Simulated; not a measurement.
# In2SbAs (R3m): convergence with scf convergence dr2 threshold

Aim: find how far scf convergence dr2 threshold must go before the results for In2SbAs settle, at r2SCAN. This setting moves, with any that are tied to it; all else stays.

All numbers are computed with an electronic-structure code; they aren't measurements. Logs are shortened: lines on timing, memory, paths and dates and some standing lists are left out, and cuts for length are marked.

**1. The structure**

It takes space group R3m (No. 160, trigonal). Conventional cell: a = 4.540 Å, b = 4.540 Å, c = 22.204 Å, α = 90.00°, β = 90.00°, γ = 120.00°. Around Sb (site symmetry 3m) lie 4 In at 2.82 to 2.88 Å. In (site symmetry 3m) is surrounded by 3 As at 2.74 Å and 1 Sb at 2.88 Å. In (site symmetry 3m) is surrounded by 1 As at 2.67 Å and 3 Sb at 2.82 Å. As (site symmetry 3m) is surrounded by 4 In at 2.67 to 2.74 Å.

The cell comes from a database or a generator and needn't be the stable form of this composition.

**2. With scf convergence dr2 threshold 0.01**

File input.yaml:

```yaml
crystal:
  lattice:
    - [2.2698330372, 1.3104887151, 7.4013705548]
    - [-2.2698330372, 1.3104887151, 7.4013705548]
    - [0.0, -2.6209774301, 7.4013705548]
  atoms:
    - { symbol: Sb, position: [0.624691, 0.624691, 0.624691] }
    - { symbol: In, position: [0.495133, 0.495133, 0.495133] }
    - { symbol: In, position: [0.004911, 0.004911, 0.004911] }
    - { symbol: As, position: [0.125265, 0.125265, 0.125265] }
hamiltonian:
  xc: r2scan
  pseudopotentials: { kind: paw_fr }
magnetization:
  noncollinear: true
  spin_orbit: true
kpoints:
  mp_grid: { grid: [6, 6, 6] }
scf:
  occupations: { method: methfessel_paxton, width: 0.1 }
  convergence: { dr2_threshold: 0.01 }
output:
  forces: true
  stress: true
  eigenvalues: true
```

Potentials or basis: built-in PAW.

Started as:

```sh
dft run input.yaml --threads 2 --pin off --max-ram 5632MiB --backend cpu --events-out ev --progress --plain --runs-dir out
```

Standard output:

```text
Warning: scf.convergence.dr2_threshold = 1e-2 eV is looser than this run's default, which is 1e-7 eV or tighter. The error in the forces grows as the threshold's square root, so leave the key out unless less accurate forces are enough
Warning: output.stress: scf.convergence.dr2_threshold = 1e-2 eV is looser than the 4e-10 eV advised for a printed stress (1e-10 eV for each atom of the cell: 4). What an SCF threshold leaves in a stress goes as its square root, and in the free energy as the threshold itself, and one threshold admits the most on a small cell: of the crystals measured, under no hybrid functional and no lock of the moments, on runs that ended without the residual-converged pass, on stresses that held no estimate of that error, the worst erred by over 100 MPa in a component at 1e-7 eV an atom and by under 5 at 1e-10. Set scf.convergence.dr2_threshold to 4e-10 eV or tighter. The threshold is an SCF's pass mark: one that does not reach it within its budget of iterations ends unconverged, or closes short of it on a stop that the run arms, and scf.convergence.dr2_threshold's page says what that costs each kind of run
Warning: RAYON_NUM_THREADS=2 ignored (pool sized by the plan → 2); use --threads N
basis.fft_grid_basis auto: the FFT boxes are laid along the combinations [[1, 0, -1], [0, 1, -1], [0, 0, 1]] of the cell's own vectors, 4.540, 4.540 and 7.852 Å long. The dense box has 36×36×60 points. Along the cell's own vectors, as sized, it would have 60×60×60, 2.78 times as many. Of the 6 symmetry operations that the crystal satisfies within crystal.symmetry.tolerance (time reversal apart; of a slab, those that keep its plane) the dense box along the cell's own vectors carries 6, and the one as laid loses 4 of those. basis.fft_grid_basis: typed keeps the cell's own vectors: state it where this run's energies or levels are differenced outside the engine with another run's, or held beside a run that keeps those vectors.
Engine: dft, aarch64-unknown-linux-gnu
Pseudopotentials: kind: paw_fr
Pseudopotential: Sb, paw_fr, valence charge 15, recommended cutoff 500 eV (meta_gga), Sb.paw#standard-fr
Pseudopotential: In, paw_fr, valence charge 13, recommended cutoff 500 eV (meta_gga), In.paw#standard-fr
Pseudopotential: As, paw_fr, valence charge 15, recommended cutoff 500 eV (meta_gga), As.paw#standard-fr
Functional definition: r2SCAN
  parameter k0 = 0.174
  parameter k1 = 0.065
  parameter a1 = 4.9479
  exchange = r2scan_x(k0 = k0, k1 = k1, a1 = a1)
  correlation = r2scan_c
non-collinear run that drives no moment, with spin-orbit: no starting moment large enough to seed its density (crystal.atoms[].spin), no starting occupations that ask for one, no magnetisation constraint and no magnetic field, so the semilocal B_xc is pinned to zero
Crystal: 4 atoms, lattice volume = 132.096 Å³
Basis set: ecut = 500 eV, 3369 PW (Γ), FFT grids on a1−a3, a2−a3, a3, exchange–correlation on 144×144×240 points (64 copies of the dense FFT grid, shifted against one another)
Bands: 68, of which v1, the nominal top of the filled ones, is band 56 counted from 1 (55 counted from 0)
Symmetry: 6 space group operations + 6 with time reversal
Magnetic group: BNS 160.66 (UNI 1296), of the structure as read, at distance tolerance 5.1e-5 Å
k-points: 32 of 216 (time reversal used)
Projection manifold: j_resolved (fully-relativistic pseudo-atomic orbitals)
Non-local potential: Sb, projectors of the file, l = 0: 2, l = 1: 4, l = 2: 4, l = 3: 4
Non-local potential: In, projectors of the file, l = 0: 2, l = 1: 4, l = 2: 4, l = 3: 4
Non-local potential: As, projectors of the file, l = 0: 2, l = 1: 4, l = 2: 6, l = 3: 2
PAW form: soft (Blöchl's): semilocal exchange-correlation on the pseudo side does not see the compensation charge
[... 20 lines left out ...]
Magnetization: |M| = 0.0000 μB,  M = (+0.0000, +0.0000, +0.0000) μB
Absolute magnetization: 0.0000 μB (∫|m|)
  site 0: m = (+0.0000, +0.0000, +0.0000) μB, |m| = 0.0000 μB  (R = 1.16 Å)
  site 1: m = (+0.0000, +0.0000, +0.0000) μB, |m| = 0.0000 μB  (R = 1.13 Å)
  site 2: m = (+0.0000, +0.0000, +0.0000) μB, |m| = 0.0000 μB  (R = 1.10 Å)
  site 3: m = (+0.0000, +0.0000, +0.0000) μB, |m| = 0.0000 μB  (R = 1.10 Å)
Free energy (F): -22555.431177 eV
Harris-Foulkes:  -22555.431304 eV  (|F-HF|=1.27e-4)
Internal energy: -22555.430962 eV  (E = F + TS)
E sigma→0 (E₀):  -22555.431124 eV
Entropy (-TS):   -0.000216 eV (-0.054 meV/atom)
Fermi energy:    6.840531 eV
Step filling:    the computed levels leave a gap of 0.0673 eV = 0.7 smearing widths at the electron count; against every level under it full and every level over it empty, smearing changes F+E_penalty+E_count by -0.011 meV and its σ→0 estimate by +0.043 meV
--- Per-component energies (eV) ---
  E_band       = -653.112416
  E_kinetic    = 793.073046
  E_local      = -6692.195606  (includes V_loc(G=0)·N_el)
  E_nonlocal   = 430.189117
  E_hartree    = 3052.123035
  E_xc         = -601.579247
  E_vxc        = -397.881451  (∫ρ·V_xc dr)
  E_paw        = -14788.642654  (= ΣΔE_a)
  E_vpaw       = -916.618020  (= ΣTr[D̂ρ^β])
  E_aug_tail   = 0.000009  (compensation charges beyond the density's cutoff)
  E_vtau       = 26.158177  (kinetic-family band-sum trace: ∫τ·v_τ [+ j·A + Jᵃ·Aᵃ] dr)
  E_ewald      = -4749.423854
  E_core_change = 1.025192  (= ΣΔE_core)
  E_smearing   = -0.000216  (= −TS)
  E_closure    = -0.000000  (closes the sum)
  Σ components = -22555.431177   (vs F -22555.431177, Δ=0.00e0)
--- Forces (eV/Å), atoms counted from 1 ---
  atom   1  Sb    -0.00000000    -0.00000000    -0.00286900
  atom   2  In     0.00000000     0.00000000     0.03114478
  atom   3  In     0.00000000    -0.00000000    -0.01848554
  atom   4  As    -0.00000000    -0.00000000    -0.01178486
  max |Σ_I F_I| component: 1.99e-3 eV/Å
--- Stress (GPa, compression-positive) ---
       -1.681607       0.000000       0.000000
        0.000000      -1.681607       0.000000
        0.000000       0.000000      -1.620624
  P = ⅓ Tr σ = -1.6613 GPa (-16.613 kbar)
--- Band table (eV; the first three rows and the last of 32) ---
  k-point 0: bands = ["-29.6945", "-29.6945", "-29.6871", "-29.6871", "-28.9675", "-28.9675", "-28.9582", "-28.9582", "-28.9580", "-28.9580", "-23.1362", "-23.1362", "-23.1268", "-23.1268", "-21.9023", "-21.9023", "-21.8904", "-21.8904", "-21.8839", "-21.8839", "-9.0121", "-9.0121", "-8.9977", "-8.9977", "-8.7756", "-8.7756", "-8.7676", "-8.7676", "-8.1893", "-8.1893", "-8.1419", "-8.1419", "-8.1201", "-8.1201", "-7.9630", "-7.9630", "-7.9084", "-7.9084", "-7.8834", "-7.8834", "-4.9734", "-4.9734", "-3.2514", "-3.2514", "1.0152", "1.0152", "5.2757", "5.2757", "5.5384", "5.5384", "5.9688", "5.9688", "6.1974", "6.1974", "6.7016", "6.7016", "6.8790", "6.8790", "7.7725", "7.7725", "9.9114", "9.9114", "10.3235", "10.3235", "10.3516", "10.3516", "10.9038", "10.9038"]
  k-point 1: bands = ["-29.6945", "-29.6945", "-29.6871", "-29.6871", "-28.9675", "-28.9674", "-28.9582", "-28.9582", "-28.9580", "-28.9580", "-23.1361", "-23.1361", "-23.1266", "-23.1266", "-21.9021", "-21.9021", "-21.8904", "-21.8904", "-21.8835", "-21.8835", "-9.0227", "-9.0084", "-8.9950", "-8.9950", "-8.7835", "-8.7746", "-8.7640", "-8.7630", "-8.2091", "-8.1742", "-8.1491", "-8.1331", "-8.1226", "-8.1217", "-7.9739", "-7.9497", "-7.9103", "-7.9028", "-7.8868", "-7.8853", "-4.7789", "-4.7777", "-3.0833", "-3.0830", "1.0725", "1.1173", "3.9331", "3.9403", "4.5786", "4.6382", "5.1644", "5.1644", "5.9109", "5.9558", "6.2424", "6.2573", "7.7360", "7.7766", "8.8876", "8.9019", "9.7989", "9.8894", "10.6689", "10.6872", "10.9017", "10.9201", "11.1231", "11.1538"]
  k-point 2: bands = ["-29.6944", "-29.6944", "-29.6871", "-29.6871", "-28.9674", "-28.9674", "-28.9582", "-28.9582", "-28.9579", "-28.9579", "-23.1360", "-23.1360", "-23.1262", "-23.1262", "-21.9018", "-21.9017", "-21.8905", "-21.8904", "-21.8828", "-21.8827", "-9.0276", "-9.0117", "-8.9947", "-8.9924", "-8.7864", "-8.7763", "-8.7606", "-8.7606", "-8.2168", "-8.1842", "-8.1455", "-8.1347", "-8.1217", "-8.1169", "-7.9736", "-7.9481", "-7.9078", "-7.9022", "-7.8892", "-7.8844", "-4.3039", "-4.3037", "-2.7054", "-2.7009", "1.0071", "1.0871", "2.3978", "2.4123", "3.4095", "3.5005", "4.7456", "4.7470", "4.9772", "5.0345", "5.4702", "5.4886", "8.4486", "8.4556", "9.0141", "9.0600", "9.8903", "9.9377", "11.2316", "11.3586", "11.8879", "11.9774", "12.0583", "12.0704"]
  k-point 31: bands = ["-29.6945", "-29.6945", "-29.6871", "-29.6871", "-28.9675", "-28.9675", "-28.9581", "-28.9581", "-28.9580", "-28.9580", "-23.1362", "-23.1362", "-23.1268", "-23.1268", "-21.9023", "-21.9023", "-21.8904", "-21.8904", "-21.8839", "-21.8839", "-9.0118", "-9.0118", "-8.9976", "-8.9976", "-8.7750", "-8.7750", "-8.7673", "-8.7673", "-8.1904", "-8.1904", "-8.1416", "-8.1416", "-8.1200", "-8.1200", "-7.9635", "-7.9635", "-7.9094", "-7.9094", "-7.8839", "-7.8839", "-4.7888", "-4.7888", "-3.6676", "-3.6676", "2.8042", "2.8042", "3.0308", "3.0308", "5.4444", "5.4444", "5.6672", "5.6672", "6.1182", "6.1182", "6.5964", "6.5964", "7.0958", "7.0958", "8.3188", "8.3188", "10.6998", "10.6998", "10.7933", "10.7933", "10.9464", "10.9464", "11.0845", "11.0845"]
```

Run time: 71 s. Hardware: 2 threads of Arm Neoverse V2, shared host; peak memory 1.5 GiB.

What came out:

```
Free energy            : -22555.4312 eV
Pressure               : -1.7 GPa
Largest force          : 0.031 eV/Å
Band gap on the k mesh : 0.07 eV, indirect (least direct gap 0.08 eV)
```

**3. With scf convergence dr2 threshold 0.001**

Changes to input.yaml since step 2:

```diff
@@ -20,3 +20,3 @@
   occupations: { method: methfessel_paxton, width: 0.1 }
-  convergence: { dr2_threshold: 0.01 }
+  convergence: { dr2_threshold: 0.001 }
 output:
```

Potentials or basis: built-in PAW.

Started as:

```sh
dft run input.yaml --threads 2 --pin off --max-ram 5632MiB --backend cpu --events-out ev --progress --plain --runs-dir out
```

Run time: 88 s. Hardware: 2 threads of Arm Neoverse V2, shared host; peak memory 1.5 GiB.

Results:

```yaml
Free_energy: -22555.4315 eV
Pressure: -1.7 GPa
Largest_force: 0.032 eV/Å
Band_gap_on_the_k_mesh: 0.07 eV, indirect (least direct gap 0.08 eV)
```

**4. With scf convergence dr2 threshold 0.0001**

Changes to input.yaml since step 3:

```diff
@@ -20,3 +20,3 @@
   occupations: { method: methfessel_paxton, width: 0.1 }
-  convergence: { dr2_threshold: 0.001 }
+  convergence: { dr2_threshold: 0.0001 }
 output:
```

Started as:

```sh
dft run input.yaml --threads 2 --pin off --max-ram 5632MiB --backend cpu --events-out ev --progress --plain --runs-dir out
```

Run time: 74 s. Hardware: 2 threads of Arm Neoverse V2, shared host; peak memory 1.5 GiB.

Results:

| Item | Value |
| --- | --- |
| Free energy | -22555.4315 eV |
| Pressure | -1.7 GPa |
| Largest force | 0.033 eV/Å |
| Band gap on the k mesh | 0.07 eV, indirect (least direct gap 0.08 eV) |

**5. With scf convergence dr2 threshold 1e-05**

Changes to input.yaml since step 4:

```diff
@@ -20,3 +20,3 @@
   occupations: { method: methfessel_paxton, width: 0.1 }
-  convergence: { dr2_threshold: 0.0001 }
+  convergence: { dr2_threshold: 1.0e-05 }
 output:
```

Started as:

```sh
dft run input.yaml --threads 2 --pin off --max-ram 5632MiB --backend cpu --events-out ev --progress --plain --runs-dir out
```

Run time: 76 s. Hardware: 2 threads of Arm Neoverse V2, shared host; peak memory 1.5 GiB.

Results:

* Free energy: -22555.4315 eV
* Pressure: -1.7 GPa
* Largest force: 0.033 eV/Å
* Band gap on the k mesh: 0.07 eV, indirect (least direct gap 0.08 eV)

**6. With scf convergence dr2 threshold 1e-06**

Changes to input.yaml since step 5:

```diff
@@ -20,3 +20,3 @@
   occupations: { method: methfessel_paxton, width: 0.1 }
-  convergence: { dr2_threshold: 1.0e-05 }
+  convergence: { dr2_threshold: 1.0e-06 }
 output:
```

Potentials or basis: built-in PAW.

Started as:

```sh
dft run input.yaml --threads 2 --pin off --max-ram 5632MiB --backend cpu --events-out ev --progress --plain --runs-dir out
```

It took 80 s on 2 threads of Arm Neoverse V2, shared host; peak memory 1.6 GiB.

It converged, with:

```
Free energy            : -22555.4315 eV
Pressure               : -1.7 GPa
Largest force          : 0.032 eV/Å
Band gap on the k mesh : 0.07 eV, indirect (least direct gap 0.08 eV)
```

**7. With scf convergence dr2 threshold 1e-07**

Changes to input.yaml since step 6:

```diff
@@ -20,3 +20,3 @@
   occupations: { method: methfessel_paxton, width: 0.1 }
-  convergence: { dr2_threshold: 1.0e-06 }
+  convergence: { dr2_threshold: 1.0e-07 }
 output:
```

Started as:

```sh
dft run input.yaml --threads 2 --pin off --max-ram 5632MiB --backend cpu --events-out ev --progress --plain --runs-dir out
```

It took 82 s on 2 threads of Arm Neoverse V2, shared host; peak memory 1.6 GiB.

It converged, with:

```
Free energy            : -22555.4315 eV
Pressure               : -1.7 GPa
Largest force          : 0.032 eV/Å
Band gap on the k mesh : 0.07 eV, indirect (least direct gap 0.08 eV)
```

**8. With scf convergence dr2 threshold 1e-09**

Changes to input.yaml since step 7:

```diff
@@ -20,3 +20,3 @@
   occupations: { method: methfessel_paxton, width: 0.1 }
-  convergence: { dr2_threshold: 1.0e-07 }
+  convergence: { dr2_threshold: 1.0e-09 }
 output:
```

Started as:

```sh
dft run input.yaml --threads 2 --pin off --max-ram 5632MiB --backend cpu --events-out ev --progress --plain --runs-dir out
```

Run time: 90 s. Hardware: 2 threads of Arm Neoverse V2, shared host; peak memory 1.6 GiB.

The run converged. Its results:

```yaml
Free_energy: -22555.4315 eV
Pressure: -1.7 GPa
Largest_force: 0.033 eV/Å
Band_gap_on_the_k_mesh: 0.07 eV, indirect (least direct gap 0.08 eV)
```

**9. With scf convergence dr2 threshold 1e-11**

Changes to input.yaml since step 8:

```diff
@@ -20,3 +20,3 @@
   occupations: { method: methfessel_paxton, width: 0.1 }
-  convergence: { dr2_threshold: 1.0e-09 }
+  convergence: { dr2_threshold: 1.0e-11 }
 output:
```

Potentials or basis: built-in PAW.

Started as:

```sh
dft run input.yaml --threads 2 --pin off --max-ram 5632MiB --backend cpu --events-out ev --progress --plain --runs-dir out
```

It took 1.7 min on 2 threads of Arm Neoverse V2, shared host; peak memory 1.6 GiB.

It converged, with:

```
Free energy            : -22555.4315 eV
Pressure               : -1.7 GPa
Largest force          : 0.033 eV/Å
Band gap on the k mesh : 0.07 eV, indirect (least direct gap 0.08 eV)
```

**10. Summary**

```csv
scf convergence dr2 threshold,"energy less the tightest run, at zero smearing (meV/atom)",SCF cycles,CPU time (s),peak memory (GiB)
0.01,0.07,4,140,1.5
0.001,0.00,6,170,1.5
0.0001,0.00,7,150,1.5
1e-05,0.00,7,150,1.5
1e-06,0.00,8,160,1.6
1e-07,0.00,8,160,1.6
1e-09,0.00,10,180,1.6
1e-11,0.00,12,210,1.6
```

Against the tightest run, the energy stays within 1 meV/atom from 0.01 on. The tightest run that finished is the yardstick and may itself not be fully converged.

Caveats: the PAW data sets come from PBE, with cores solved anew for the run's functional, which leaves a small shift of forces and pressure.
